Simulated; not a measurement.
## Deforming ZrO

```
Zr O
1.0
     0.00000    2.31000    2.31000
     2.31000    0.00000    2.31000
     2.31000    2.31000    0.00000
Zr O
1 1
Cartesian
  0.0000 0.0000 0.0000
  2.3100 2.3100 2.3100
```

Atom numbers follow the list: Zr1, O2.

The cell comes from COD entry 9008779, which wasn't checked; take it as a given geometry.

These are results of DFT, PBE, PAW with the program's default frozen-core files, scalar-relativistic, not measurements.

The runs use a Γ-centred 10×10×10 k mesh, Fermi–Dirac smearing of 0.02 eV, cutoff 420 eV, no spin polarisation.

The unchanged cell is at -3.03 GPa, so energy changes include a term −P ΔV where the volume moves.

In a metal, stresses and small energies carry noise from the k mesh.

x, y and z are the Cartesian axes of the cell as listed; fractional coordinates follow a strain, and an engineering shear is twice the off-diagonal strain component.

With x and y strained by -3 %, z held: energy change +24.6 meV/atom; stress change (xx, yy, zz, yz, xz, xy) 18.13, 18.13, 4.93, 0.00, 0.00, 0.00 GPa, compression positive.

Task: With this change (xy engineering shear strain of +2 %), what becomes of the energy and stress?

Result: Energy change +0.4 meV/atom; stress change (xx, yy, zz, yz, xz, xy) 0.01, 0.01, 0.19, 0.00, 0.00, -0.40 GPa, compression positive.

With atom 1 (Zr) moved by (0.2000, 0.0000, 0.0000) Å: energy change +71.5 meV/atom; stress change (xx, yy, zz, yz, xz, xy) 9.88, 1.50, 1.50, 0.00, 0.00, 0.00 GPa, compression positive; change of the force on Zr1 (-1.556, 0.000, 0.000) eV/Å.

Task: What force constant does this one finite step give for Zr1 along its displacement (all its periodic images move with it)?

Result: k = −ΔF·u/|u|² = 7.78 eV/Å², so the force pulls the atom back.

Timing: 4 timed runs behind this (inputs of 2 atoms) took 2.3 to 11 s of wall time each, on one thread (processor not recorded). The program was a development build.
